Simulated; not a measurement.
# Orbital-resolved density of states of YbSb

```xyz
2
Lattice="0.0000 2.9610 2.9610 2.9610 0.0000 2.9610 2.9610 2.9610 0.0000" Properties=species:S:1:pos:R:3 pbc="T T T"
Yb    0.0000    0.0000    0.0000
Sb    2.9610    2.9610    2.9610
```

Atom numbers follow the list: Yb1, Sb2.

The geometry is COD entry 9008773, unchecked; take it as a test cell.

Where the f shell is localised, expect the real compound to differ from this run without U.

No spin–orbit coupling, which matters for the heavy atoms here.

These are results of an electronic-structure code, DFT, PBE, all-electron LAPW, scalar-relativistic, not measurements.

Settings: a Γ-centred 10×10×10 k mesh, Fermi–Dirac smearing of 0.08 eV, basis error target 1 meV/atom, no spin polarisation.

States per eV for one atom of each kind, in 0.4 eV bins named by their centres, from the Fermi level, projected on a minimal set of Löwdin-orthogonalised atomic shells; orbitals are real harmonics on the Cartesian axes, equal curves share a column, and empty bins are left out, as is all above 3.2 eV, near the top of the computed bands.

Yb1 4f:

```
# E all fz3 fxz2=fyz2 fz(x2-y2) fxyz fx(x2-3y2)=fy(3x2-y2)
-8.3 0.01 0.00 0.00 0.00 0.00 0.00
-3.1 0.02 0.00 0.00 0.00 0.00 0.00
-2.7 0.02 0.01 0.00 0.00 0.00 0.00
-2.3 0.02 0.01 0.00 0.00 0.00 0.00
-1.9 0.05 0.01 0.01 0.01 0.00 0.01
-1.5 0.15 0.03 0.02 0.02 0.01 0.02
-1.1 1.12 0.20 0.18 0.17 0.01 0.19
-0.7 1.65 0.48 0.22 0.07 0.01 0.32
-0.3 30.75 4.01 4.38 4.60 4.93 4.23
0.1 0.91 0.19 0.14 0.11 0.03 0.16
0.5 0.15 0.04 0.02 0.01 0.00 0.03
0.9 0.03 0.01 0.00 0.00 0.00 0.01
1.3 0.01 0.00 0.00 0.00 0.00 0.00
1.7 0.01 0.00 0.00 0.00 0.00 0.00
2.1 0.01 0.00 0.00 0.00 0.00 0.00
2.5 0.01 0.00 0.00 0.00 0.00 0.00
2.9 0.01 0.00 0.00 0.00 0.00 0.00
```

Yb1 5d:

```
# E all dz2=dx2-y2 dxz=dyz=dxy
-9.5 0.02 0.01 0.00
-9.1 0.07 0.03 0.01
-8.7 0.20 0.08 0.01
-8.3 0.91 0.44 0.01
-7.9 0.01 0.01 0.00
-3.9 0.10 0.00 0.03
-3.5 0.21 0.01 0.06
-3.1 0.35 0.03 0.10
-2.7 0.32 0.03 0.08
-2.3 0.10 0.01 0.02
-1.9 0.30 0.03 0.08
-1.5 0.50 0.07 0.12
-1.1 1.25 0.43 0.13
-0.7 0.28 0.09 0.03
-0.3 0.62 0.15 0.11
0.1 0.35 0.08 0.06
0.5 0.16 0.03 0.03
0.9 0.11 0.01 0.03
1.3 0.15 0.00 0.05
1.7 0.24 0.00 0.08
2.1 0.37 0.00 0.12
2.5 0.59 0.01 0.19
2.9 0.73 0.02 0.23
```

Sb2 5p:

```
# E all pz=px=py
-9.5 0.01 0.00
-9.1 0.01 0.00
-8.7 0.02 0.01
-8.3 0.03 0.01
-3.9 0.15 0.05
-3.5 0.35 0.12
-3.1 0.72 0.24
-2.7 1.10 0.37
-2.3 0.32 0.11
-1.9 0.75 0.25
-1.5 1.10 0.37
-1.1 2.39 0.80
-0.7 0.70 0.23
-0.3 0.66 0.22
0.1 0.70 0.23
0.5 0.28 0.09
0.9 0.12 0.04
1.3 0.08 0.03
1.7 0.08 0.03
2.1 0.09 0.03
2.5 0.11 0.04
2.9 0.12 0.04
```

Yb1 6s:

```
# E all
-9.9 0.04
-9.5 0.10
-9.1 0.11
-8.7 0.12
-8.3 0.09
-3.9 0.03
-3.5 0.08
-3.1 0.14
-2.7 0.14
-2.3 0.03
-1.9 0.03
-1.5 0.02
-1.1 0.03
-0.3 0.02
0.1 0.01
1.7 0.01
2.1 0.02
2.5 0.03
2.9 0.07
```

Sb2 5s:

```
# E all
-9.9 0.04
-9.5 0.14
-9.1 0.27
-8.7 0.54
-8.3 2.06
-7.9 0.07
-3.9 0.01
-3.5 0.02
-3.1 0.04
-2.7 0.04
-2.3 0.03
-1.9 0.02
-1.5 0.02
-1.1 0.01
-0.3 0.02
0.1 0.01
2.1 0.01
2.5 0.01
2.9 0.02
```

Run time: the run behind this (2 atoms in its input) took 47 s of wall time on one thread (processor not recorded). The program was a development build.
